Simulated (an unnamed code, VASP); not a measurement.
One calculation of KBr, two programs

Contents of INCAR:

```
PREC = Accurate ; ENCUT = 600
EDIFF = 1E-6 ; ISMEAR = -1
SIGMA = 0.05 ; LREAL = False
LASPH = True ; NELM = 100
ALGO = Normal ; ISIF = 3
LWAVE = False ; LCHARG = False
GGA = RP ; IBRION = 2
NSW = 40 ; EDIFFG = -0.005
```

Contents of KPOINTS:

```
regular mesh
0
Gamma
  7 7 7
```

POSCAR

```
KBr
1.0
    0.0000000000      3.3000000000      3.3000000000
    3.3000000000      0.0000000000      3.3000000000
    3.3000000000      3.3000000000      0.0000000000
Br K
1 1
Direct
    0.5000000000      0.5000000000      0.5000000000
    0.0000000000      0.0000000000      0.0000000000
```

input.yaml

```yaml
crystal:
  lattice:
    - [0.0, 3.3, 3.3]
    - [3.3, 0.0, 3.3]
    - [3.3, 3.3, 0.0]
  atoms:
    - { symbol: Br, position: [0.5, 0.5, 0.5] }
    - { symbol: K, position: [0.0, 0.0, 0.0] }
hamiltonian:
  xc: rpbe
  pseudopotentials: { kind: paw }
kpoints:
  mp_grid: { grid: [7, 7, 7] }
scf:
  occupations: { method: fermi_dirac, width: 0.05 }
output:
  forces: true
  stress: true
  eigenvalues: true
  write_density: true
  write_potential: true
  elf: true
  volumetric_format: npy
relax:
  f_tol: 0.01
  max_steps: 40
  cell: { stress_tol: 0.05 }
```

Alike in both runs: task relaxation of cell and atoms; functional RPBE; k mesh 7 × 7 × 7; occupations fermi-dirac, width 0.05 eV; no spin polarisation.

|  | VASP | unnamed code |
| --- | --- | --- |
| version | VASP 6.6.1 | unnamed code |
| potentials or method | VASP PAW PBE potentials, release 64 (Br, K_sv) | unnamed-code PAW |
| plane-wave cutoff (eV) | 600 | 420 |
| valence electrons in the cell | 16 | 16 |

|  | VASP | unnamed code | unnamed code less VASP |
| --- | --- | --- | --- |
| gap on the k mesh at the Fermi level, each at its own relaxed structure (eV) | 4.39 | 4.40 | +0.005 |
| relaxed volume (Å³/atom) | 41.52 | 41.43 | -0.092 |
| relaxed cell length with the largest relative difference (Å) | 4.897 | 4.893 | -0.0036 |
| energy change over the relaxation (meV/atom) | -33 | -32 | +0.9 |

Caveats: the volume moved by over 15 %; the PAW data sets were made with another functional, which shifts forces and pressure a little (VASP); an odd mesh through Γ misses points on the zone boundary, where band edges often lie (VASP); odd divisions of the mesh miss points on the zone boundary, where band edges often lie, so the gap on the mesh can be too wide (unnamed code); the plane-wave basis is chosen anew once the cell has moved, so the energies of steps on either side of that aren't comparable (unnamed code); the PAW data sets come from PBE, with cores solved anew for the run's functional, which leaves a small shift of forces and pressure (unnamed code). RPBE and its kin give volumes clearly too large for solids.

Cost of the runs:

- unnamed code: 4.8 s of wall time on 2 threads of an Arm Neoverse V1, started by `dft run input.yaml --threads 2 --pin off --max-ram 5632MiB --backend cpu --events-out ev --progress --plain --runs-dir out`.

Each time is that of a single run on a shared host, so it is rough. The unnamed code's time covers its whole relaxation, of 5 steps. The unnamed code was a development build. These times show the scale of the cost.
